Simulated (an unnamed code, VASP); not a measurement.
**GaAs: VASP beside the unnamed code**

INCAR

```
SYSTEM = GaAs
PREC = Accurate
ENCUT = 520
EDIFF = 1E-7
ISMEAR = -1
SIGMA = 0.05
LREAL = .FALSE.
LASPH = .TRUE.
NELM = 60
ALGO = Normal
ISIF = 2
LWAVE = .FALSE.
LCHARG = .TRUE.
GGA = PS
LELF = .TRUE.
LVHAR = .TRUE.
NBANDS = 26
```

File KPOINTS:

```
regular mesh
0
G
  8 8 4
  0 0 0
```

POSCAR

```
GaAs
1.0
    3.9935904432      0.0000000000      0.0000000000
   -1.9967952216      3.4585507761      0.0000000000
    0.0000000000      0.0000000000      6.5861091900
As Ga
2 2
Direct
    0.6666666667      0.3333333333      0.8740159000
    0.3333333333      0.6666666667      0.3740159000
    0.6666666667      0.3333333333      0.4999841000
    0.3333333333      0.6666666667      0.9999841000
```

The input input.yaml:

```yaml
crystal:
  lattice:
    - [3.9935904432, 0.0, 0.0]
    - [-1.9967952216, 3.4585507761, 0.0]
    - [0.0, 0.0, 6.58610919]
  atoms:
    - { symbol: As, position: [0.6666666667, 0.3333333333, 0.8740159] }
    - { symbol: As, position: [0.3333333333, 0.6666666667, 0.3740159] }
    - { symbol: Ga, position: [0.6666666667, 0.3333333333, 0.4999841] }
    - { symbol: Ga, position: [0.3333333333, 0.6666666667, 0.9999841] }
hamiltonian:
  xc: pbesol
  pseudopotentials: { kind: paw }
kpoints:
  mp_grid: { grid: [8, 8, 4] }
scf:
  occupations: { method: fermi_dirac, width: 0.05 }
output:
  forces: true
  stress: true
  eigenvalues: true
```

Measurements of this composition are mostly on another form, of space group No. 216.

Alike in both runs: task single point; functional PBEsol; k mesh 8 × 8 × 4; occupations fermi-dirac, width 0.05 eV; no spin polarisation.

|  | VASP | unnamed code |
| --- | --- | --- |
| version | VASP 6.6.1 | unnamed code |
| potentials or method | VASP PAW PBE potentials, release 64 (As, Ga_d) | unnamed-code PAW |
| plane-wave cutoff (eV) | 520 | 420 |
| valence electrons in the cell | 36 | 56 |

VASP gave:

* gap on the k mesh at the Fermi level (eV): 0.41
* least direct gap on the mesh (eV): 0.41
* pressure (GPa): -0.2
* largest component of the traceless stress (GPa): 0.08
* rms of the force components (eV/Å): 0.004

Question: Which values does the unnamed code return?

Answer: gap on the k mesh at the Fermi level (eV): 0.40; least direct gap on the mesh (eV): 0.40; pressure (GPa): -0.3; largest component of the traceless stress (GPa): 0.09; rms of the force components (eV/Å): 0.004.

Atom by atom the forces differ by 0.000 eV/Å (rms over components). The functional is the same, so the differences come from potentials, cutoffs and numerics. The two sets of potentials don't hold the same shells in valence.

Caveats: the PAW data sets were made with another functional, which shifts forces and pressure a little (VASP); the PAW data sets come from PBE, with cores solved anew for the run's functional, which leaves a small shift of forces and pressure (unnamed code). A k mesh can miss the band edges. Expect the measured gap to be larger: semilocal functionals such as PBEsol lack the derivative discontinuity.

Time and hardware:

- unnamed code: 6.3 s of wall time on 1 thread of an Intel Xeon at 2.3 GHz, started by `dft run input.yaml --threads 1 --pin off --max-ram 3584MiB --backend cpu --events-out ev --progress --plain --runs-dir out`.

Each run was timed once on a shared host, so it is rough. A time includes anything else that the run computed. The unnamed code was a development build. These times show the scale of the cost.
